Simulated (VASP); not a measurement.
CdBr2, 6 atoms in the cell. The structure is hexagonal, space group P6_3mc (No. 186). Conventional cell: a = 3.985 Å, b = 3.985 Å, c = 12.561 Å, α = 90.00°, β = 90.00°, γ = 120.00°. Around Cd (site symmetry 3m) lie 6 Br at 2.79 Å. Br (site symmetry 3m) is surrounded by 3 Cd at 2.79 Å. Br (site symmetry 3m) is surrounded by 3 Cd at 2.79 Å. 

| Property | Result |
| --- | --- |
| Program | VASP 6.6.1 |
| Task | electric field gradients |
| Functional | PBE |
| Potentials or basis | VASP PAW PBE potentials, release 64 (Cd, Br) |
| Cutoff | 520 eV |
| k mesh | 7 × 7 × 2 |
| Occupations | fermi-dirac, width 0.03 eV |
| Spin | no spin polarisation |
| Dipole correction | no |
| Further INCAR settings | ALGO = Fast; EDIFF = 1e-08; NBANDS = 35 |

Potentials or basis: VASP PAW PBE potentials, release 64 (Cd, Br).

Command:

```bash
$ cat potpaw_PBE.64/Cd/POTCAR potpaw_PBE.64/Br/POTCAR > POTCAR
$ mpirun -np 1 vasp_std > vasp.out
```

Hardware: 1 thread of Intel(R) Xeon(R) 6975P-C (Granite Rapids), on a shared host.

**Question.** Estimate the wall time of this run.

**Answer.** It took 83 s on 1 thread of Intel(R) Xeon(R) 6975P-C (Granite Rapids) (shared host), peak memory 0.32 GiB. Counts: scf iterations 17, k points 16.
